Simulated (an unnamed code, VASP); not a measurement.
# Al2O3: VASP beside the unnamed code

```xyz
10
Lattice="2.3988 1.3849 4.4627 -2.3988 1.3849 4.4627 0.0000 -2.7699 4.4627" Properties=species:S:1:pos:R:3 pbc="T T T"
Al    0.0000    0.0000    9.2806
Al    0.0000    0.0000    4.1075
Al    0.0000    0.0000    6.6941
Al    0.0000    0.0000    0.0000
O    -0.6910   -1.2973    5.4640
O    -1.4690   -0.0502    7.9241
O     0.7780   -1.2471    7.9241
O    -0.7780    1.2471    5.4640
O     1.4690    0.0502    5.4640
O     0.6910    1.2973    7.9241
```

Measurements of this composition are mostly on another form, of space group No. 167.

Alike in both runs: task relaxation of cell and atoms; functional PBE; k mesh 5 × 5 × 5; occupations fermi-dirac, width 0.05 eV; no spin polarisation.

|  | VASP | unnamed code |
| --- | --- | --- |
| version | VASP 6.6.1 | unnamed code |
| potentials or method | VASP PAW PBE potentials, release 64 (Al, O) | unnamed-code PAW |
| plane-wave cutoff (eV) | 600 | 420 |
| valence electrons in the cell | 48 | 48 |

The unnamed code gave:

* gap on the k mesh at the Fermi level, each at its own relaxed structure (eV): 5.66
* relaxed volume (Å³/atom): 9.21
* relaxed cell length with the largest relative difference (Å): 5.320
* energy change over the relaxation (meV/atom): -8

Problem. What did VASP give for the same quantities?

Solution. gap on the k mesh at the Fermi level, each at its own relaxed structure (eV): 5.68; relaxed volume (Å³/atom): 9.19; relaxed cell length with the largest relative difference (Å): 5.314; energy change over the relaxation (meV/atom): -7.

Caveats: an odd mesh through Γ misses points on the zone boundary, where band edges often lie (VASP); odd divisions of the mesh miss points on the zone boundary, where band edges often lie, so the gap on the mesh can be too wide (unnamed code); the plane-wave basis is chosen anew once the cell has moved, so the energies of steps on either side of that aren't comparable (unnamed code); the pressure holds a Pulay correction of +0.8 GPa for the finite cutoff (unnamed code). PBE gaps usually lie below the measured ones, often by a third to a half.

Run times:

|  | VASP | unnamed code |
| --- | --- | --- |
| wall time | not given | 7.2 s |
| run on | 1 core | 4 threads |
| processor | Intel Xeon 6975P-C (Granite Rapids) | Intel Xeon Platinum 8488C (Sapphire Rapids) |
| launch command | `mpirun -np 1 vasp_std > vasp.out` | `dft run input.yaml --threads 4 --pin off --max-ram 11264MiB --backend cpu --events-out ev --progress --plain --runs-dir out` |

Each time is that of a single run on a shared host, so it is rough. The unnamed code's time covers its whole relaxation, of 8 steps. The unnamed code was a development build.
